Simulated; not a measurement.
The crystal of BaAs$_{2}$Rh$_{2}$ (I4/mmm), relaxed at this level, has 21.67 Å³/atom and no gap on the mesh:

```xyz
5
Lattice="-2.0433 2.0433 6.4868 2.0433 -2.0433 6.4868 2.0433 2.0433 -6.4868" Properties=species:S:1:pos:R:3 pbc="T T T"
Ba    0.0000    0.0000    0.0000
As    0.0000    0.0000    4.6236
As    0.0000    0.0000    8.3499
Rh    0.0000    2.0433    3.2434
Rh    2.0433    0.0000    3.2434
```

Cells of 15 atoms of this composition were thrown in at random at the volumes given and pushed apart as soft spheres, like charges further apart, which can already order a small cell. Each cell was relaxed without symmetry on coarser meshes and computed once more; the crystal stands on its own mesh of 12×12×12. The calculation used an electronic-structure code, DFT PBE, scalar-relativistic, plane waves, PAW.

Plane waves to 420 eV, a k mesh through Γ of 4×4×4 on the computed 15-atom cell and Gaussian smearing (0.10 eV); no spin polarisation. Other cells take the settings in the table.

The relaxation ran on 2×2×2 (shifted) k points with a smearing of 0.1 eV.

Task: Where do the relaxations end?

Result: One draw a row:

```csv
start V/V(crystal),E − E(crystal) (meV/atom),final V/V(crystal),gap on mesh (eV),space group at 0.1 Å,k mesh,P (GPa),largest force (eV/Å),relaxation
1.16,364,1.049,0.00,n/a,4×4×4,0.5,0.30,stopped early
1.25,203,1.061,0.00,P1,4×5×5,0.1,0.18,whole
```

The k mesh is coarse. Spin-orbit coupling is left out, which matters for the bands of heavy elements.

Cost: 4 runs of about 52 core-minutes in all (earlier runs that led there not counted), on Arm Neoverse V1 (shared hosts).